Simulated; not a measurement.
Crystal: Al2O3.

```
CELL_PARAMETERS angstrom
1.50084 0.86651 5.76671
-1.50084 0.86651 5.76671
0.00000 -1.73302 5.76671
ATOMIC_POSITIONS crystal
Al 0.30674 0.30674 0.30674
Al 0.80706 0.80706 0.80706
O 0.19349 0.19349 0.19349
O 0.41788 0.41788 0.41788
O 0.97183 0.97183 0.97183
```

Measurements of this composition are mostly on another form, of space group No. 167.

- Program: an electronic-structure code
- Task: relaxation of cell and atoms
- Functional: PBE
- Potentials or basis: built-in PAW
- Cutoff: 420 eV (not typed: the program's choice for these potentials)
- k mesh: 10 × 10 × 10
- Occupations: fermi-dirac, width 0.05 eV
- Spin: no spin polarisation

At the start: volume 9.00 Å³/atom.

Q: Where does the relaxation end?

A: It ends after 8 steps and the volume is 9.31 Å³/atom (+3.4 %); space group R3m (No. 160, to 0.05 Å).

The path:
```csv
step,energy change (eV),largest force (eV/Å),volume (Å³)
1,0.0000,0.0782,45.00
2,-0.0208,0.0248,45.67
3,-0.0268,0.0259,46.44
4,-0.0267,0.0040,46.47
5,-0.0267,0.0018,46.46
6,-0.0360,0.0018,46.46
7,-0.0357,0.0014,46.54
8,-0.0360,0.0014,46.54
```

Final structure:
```
CELL_PARAMETERS angstrom
1.51738 0.87606 5.83537
-1.51738 0.87606 5.83537
0.00000 -1.75212 5.83537
ATOMIC_POSITIONS crystal
Al 0.30681 0.30681 0.30681
Al 0.80705 0.80705 0.80705
O 0.19346 0.19346 0.19346
O 0.41787 0.41787 0.41787
O 0.97180 0.97180 0.97180
```

Caveat: the plane-wave basis is chosen anew once the cell has moved, so the energies of steps on either side of that aren't comparable; the pressure holds a Pulay correction of +0.8 GPa for the finite cutoff.

Cost: a run of the PBE cell relaxation behind this (5 atoms in its input) took 42 s of wall time on one thread of Intel Xeon at 2.3 GHz, with a peak memory of 0.43 GiB. The command was `dft run input.yaml --threads 1 --pin off --max-ram 3584MiB --backend cpu --events-out ev --progress --plain --runs-dir out`. The host was shared with other jobs. The program was a development build.
